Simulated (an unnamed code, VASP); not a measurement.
## One calculation of YN, two programs

Contents of INCAR:

```
ALGO = Fast
EDIFF = 1E-6
ENCUT = 520
GGA = PE
ISIF = 2
ISMEAR = 0
LASPH = True
LCHARG = False
LREAL = False
LWAVE = False
NBANDS = 15
NELM = 100
PREC = Accurate
SIGMA = 0.03
```

Contents of KPOINTS:

```
k-points
0
Gamma
  12 12 12
```

POSCAR

```
YN
1.0
    0.0457218750      2.4385000000      2.4385000000
    2.4842218750      0.0000000000      2.4842218750
    2.4385000000      2.4385000000      0.0457218750
Y N
1 1
Direct
    0.0000000000      0.0000000000      0.0000000000
    0.5000000000      0.5000000000      0.5000000000
```

Input for the unnamed code:

```yaml
crystal:
  lattice:
    - [0.045721875, 2.4385, 2.4385]
    - [2.484221875, 0.0, 2.484221875]
    - [2.4385, 2.4385, 0.045721875]
  atoms:
    - { symbol: "Y", position: [0.0, 0.0, 0.0] }
    - { symbol: "N", position: [0.5, 0.5, 0.5] }
basis:
  ecutwfc: 420
kpoints:
  mp_grid: { grid: [12, 12, 12] }
hamiltonian:
  xc: pbe
scf:
  occupations: { method: gaussian, width: 0.03 }
output:
  forces: true
  stress: true
  eigenvalues: true
```

Change from the starting cell: strain +0.0375 x Voigt [0, 0, 0, 0, 1, 0], atoms carried along.

Alike in both runs: task single point; functional PBE; k mesh 12 × 12 × 12; occupations gaussian, width 0.03 eV; no spin polarisation.

|  | VASP | unnamed code |
| --- | --- | --- |
| version | VASP 6.6.1 | unnamed code |
| potentials or method | VASP PAW PBE potentials, release 64 (Y_sv, N) | scalar-relativistic, plane waves, PAW |
| plane-wave cutoff (eV) | 520 | 420 |
| valence electrons in the cell | 16 | 16 |

```csv
,VASP,unnamed code,unnamed code less VASP
gap on the k mesh at the Fermi level (eV),0.08,0.09,+0.004
least direct gap on the mesh (eV),0.44,0.45,+0.004
pressure (GPa),2.8,2.9,+0.16
largest component of the traceless stress (GPa),4.70,4.70,0.000
```

The functional is the same, so the differences come from potentials, cutoffs and numerics.

A k mesh can miss the band edges.
